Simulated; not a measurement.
## EuAl2Ge2: what a change of hamiltonian.hubbard, basis.xc_grid, hamiltonian.xc, basis.ecutwfc does

All numbers are calculated (PBE, collinear spin, no spin-orbit coupling; PAW set soft_2, 420 eV, k-mesh 9×9×4), not measured. These are the settings of the reference run.

Cell:

```
Eu Al Ge
1.0
     4.25672    0.00000    0.00000
    -2.12836    3.68643    0.00000
     0.00000    0.00000    7.12448
Eu Al Ge
1 2 2
Direct
  0.00000 0.00000 0.00000
  0.33333 0.66667 0.63172
  0.66667 0.33333 0.36828
  0.33333 0.66667 0.26282
  0.66667 0.33333 0.73718
```

The reference run of this cell is solved again as a single point with these keys changed:

| key | reference run | changed run |
| --- | --- | --- |
| hamiltonian.hubbard | not typed | {sites: [{species: Eu, l: f, u_eff: 3.0}], double_counting: fll} |
| basis.xc_grid | not typed | 1 |
| hamiltonian.xc | pbe | r2scan |
| basis.ecutwfc | 420 | not typed |

How does the changed run end?



```
               quantity  reference run  changed run
         pressure (GPa)            0.0         -0.3
   largest force (eV/Å)           0.00         0.25
   gap on the mesh (eV)           0.00         0.00
moment of the cell (μB)           6.88         6.99
```

The Hamiltonian isn't the same, so energies aren't compared. It took 23 iterations.

Caveats: the reference run: 4f shell without a U, which puts 4f levels too near the Fermi level; the reference run: open f or d shells may hold a state above the lowest; a single point, atoms not relaxed again; a change of U can also leave the f or d shell in another state.

Run times: of two timed runs behind this (inputs of 5 atoms), the shorter took 14 s of wall time and the longer 18 s, on 8 threads of Intel Xeon Platinum 8259CL (Skylake/Cascade Lake). Of these: PBE cell relaxation, 18 s. Launch command: `dft run input.yaml --threads 8 --pin off --max-ram 14336MiB --backend cpu --events-out ev --progress --plain --runs-dir out`. The hosts were shared with other jobs. The program was a development build.
